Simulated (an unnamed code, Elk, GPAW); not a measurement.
**PtS: 4 runs at one level of theory**

```
Pt S
1.0
     3.49446    0.00000    0.00000
     0.00000    3.49446    0.00000
     0.00000    0.00000    6.11629
Pt S
2 2
Direct
  0.00000 0.50000 0.00000
  0.50000 0.00000 0.50000
  0.00000 0.00000 0.25000
  0.00000 0.00000 0.75000
```

The cell comes from a database or a generator and needn't be the stable form of this composition.

Alike in all runs: task band structure; functional PBEsol; k mesh 8 × 8 × 5; occupations fermi-dirac, width 0.05 eV; no spin polarisation; no spin-orbit coupling. Pressure is positive in compression and, in plane waves, holds the error of the finite cutoff, which the unnamed code's Pulay term estimates and takes out. Gaps are the smaller of the mesh's and the band path's.

| program and potentials | plane-wave cutoff (eV) | notes | band gap (eV) | pressure (GPa) |
| --- | --- | --- | --- | --- |
| Elk, all-electron APW+lo | - | - | 0.38 | - |
| unnamed code, PAW datasets made for the crystal | 320 | 8 valence electrons an atom on average | 0.45 | -2.98 |
| GPAW, PAW data sets generated for this functional | 600 | 11 valence electrons an atom on average | 0.34 | -2.83 |
| unnamed code, all-electron LAPW, scalar-relativistic | - | - | 0.45 | -2.96 |

The band gap spans 0.34 (GPAW, PAW data sets generated for this functional) to 0.45 eV (unnamed code, PAW datasets made for the crystal), with all-electron results at 0.38 to 0.45. The pressure spans -2.98 (unnamed code, PAW datasets made for the crystal) to -2.83 GPa (GPAW, PAW data sets generated for this functional), with all-electron results at -2.96.

The functional is the same throughout but for its coding, so the spread measures potentials, basis and numerics; runs on potential files found faulty are left out.

Wall times with 4 atoms in the input: PBEsol band structure in the unnamed code (2 runs), 41 to 54 s each on 2 threads. They ran on various AMD EPYC and Intel Xeon processors. Each time covers all that its run computed. The hosts were shared, and the unnamed code was a development build.
